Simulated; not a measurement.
The system is CuO.

```
CELL_PARAMETERS angstrom
2.87950 0.00000 0.00000
0.03907 2.87928 0.00000
0.01750 0.01724 5.17634
ATOMIC_POSITIONS crystal
Cu 0.00000 0.50000 0.00000
Cu 0.50000 0.00000 0.50000
O 0.99842 0.00167 0.74989
O 0.00158 0.99833 0.25011
```

The cell comes from a database or a generator and needn't be the stable form of this composition.

* Program: an electronic-structure code
* Task: relaxation of cell and atoms
* Functional: RPBE
* Potentials or basis: built-in PAW
* Cutoff: 420 eV (not typed: the program's choice for these potentials)
* k mesh: 9 × 9 × 5
* Occupations: fermi-dirac, width 0.05 eV
* Spin: no spin polarisation

At the start: volume 10.73 Å³/atom.

Q: Where does the relaxation end?

A: It ends after 9 steps and the volume is 11.61 Å³/atom (+8.2 %); space group P4_2/mmc (No. 131, to 0.05 Å).

Step by step:
| step | energy change (eV) | largest force (eV/Å) | volume (Å³) |
| --- | --- | --- | --- |
| 1 | 0.0000 | 0.0110 | 42.92 |
| 2 | -0.0772 | 0.0078 | 44.54 |
| 3 | -0.0985 | 0.0044 | 46.04 |
| 4 | -0.0983 | 0.0018 | 46.19 |
| 5 | -0.0983 | 0.0015 | 46.19 |
| 6 | -0.1160 | 0.0015 | 46.19 |
| 7 | -0.1158 | 0.0009 | 46.41 |
| 8 | -0.1157 | 0.0002 | 46.44 |
| 9 | -0.1166 | 0.0002 | 46.44 |

Final structure:
```cif
data_structure
_symmetry_space_group_name_H-M 'P 1'
_symmetry_Int_Tables_number 1
_cell_length_a 2.9905
_cell_length_b 2.9905
_cell_length_c 5.1925
_cell_angle_alpha 89.977
_cell_angle_beta 89.977
_cell_angle_gamma 89.873
_cell_volume 46.44
loop_
_atom_site_label
_atom_site_type_symbol
_atom_site_fract_x
_atom_site_fract_y
_atom_site_fract_z
_atom_site_occupancy
Cu1 Cu 0.00000 0.50000 0.00000 1
Cu2 Cu 0.50000 0.00000 0.50000 1
O1 O 0.99988 0.00012 0.75000 1
O2 O 0.00012 0.99988 0.25000 1
```

Caveat: the plane-wave basis is chosen anew once the cell has moved, so the energies of steps on either side of that aren't comparable; the pressure holds a Pulay correction of +0.6 GPa for the finite cutoff; the run has no spin polarisation; the PAW data sets come from PBE, with cores solved anew for the run's functional, which leaves a small shift of forces and pressure.

The RPBE cell relaxation behind this (4 atoms in its input) took 49 s (wall time) on 2 threads of Arm Neoverse V2, with a peak memory of 0.49 GiB. The command was `dft run input.yaml --threads 2 --pin off --max-ram 5632MiB --backend cpu --events-out ev --progress --plain --runs-dir out`. The host was shared, and the program was a development build.
